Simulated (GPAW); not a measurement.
BaHg in GPAW: the effect of functional

BaHg:

```
CELL_PARAMETERS angstrom
4.17876 0.00000 0.00000
0.00000 4.17876 0.00000
0.00000 0.00000 4.17876
ATOMIC_POSITIONS crystal
Hg 0.50000 0.50000 0.50000
Ba 0.00000 0.00000 0.00000
```

The cell comes from a database or a generator and needn't be the stable form of this composition.

Alike in all runs:

* Program: GPAW 26.7.0
* Task: band structure
* Cutoff: 600 eV
* Basis: pw
* k mesh: 7 × 7 × 7
* Occupations: fermi-dirac, width 0.05 eV
* Spin: no spin polarisation

| functional | potentials or basis | pressure (GPa) |
| --- | --- | --- |
| LDA | the program's PAW data sets (release 1.2.1) made for this functional | ? |
| PBE | GPAW PAW data sets (gpaw-data 1.2.1) | 0.8 |
| PBEsol | PAW data sets generated in the run's folder for this functional | -1.2 |
| RPBE | the program's PAW data sets (release 1.2.1) made for this functional | 2.3 |
| revPBE | the program's PAW data sets (release 1.2.1) made for this functional | 1.9 |
| BLYP | PAW data sets generated in the run's folder for this functional | 2.8 |
| r2SCAN | GPAW PAW data sets (gpaw-data 1.2.1) | 0.2 |

**Question.** What does the run with functional LDA give?

**Answer.** Pressure -2.5 GPa.

Caveats: the PAW data sets were made with another functional, which shifts forces and pressure a little (some runs).

Wall time of the runs with 2 atoms in the input: BLYP band structure, 54 s; PBE band structure, 54 s; LDA band structure, 55 s; PBEsol band structure, 57 s; RPBE band structure, 58 s; revPBE band structure, 59 s; r2SCAN band structure, 2.3 min. They ran on one thread of Intel Xeon Platinum 8488C (Sapphire Rapids). Each time covers all that its run computed. The hosts were shared with other jobs.
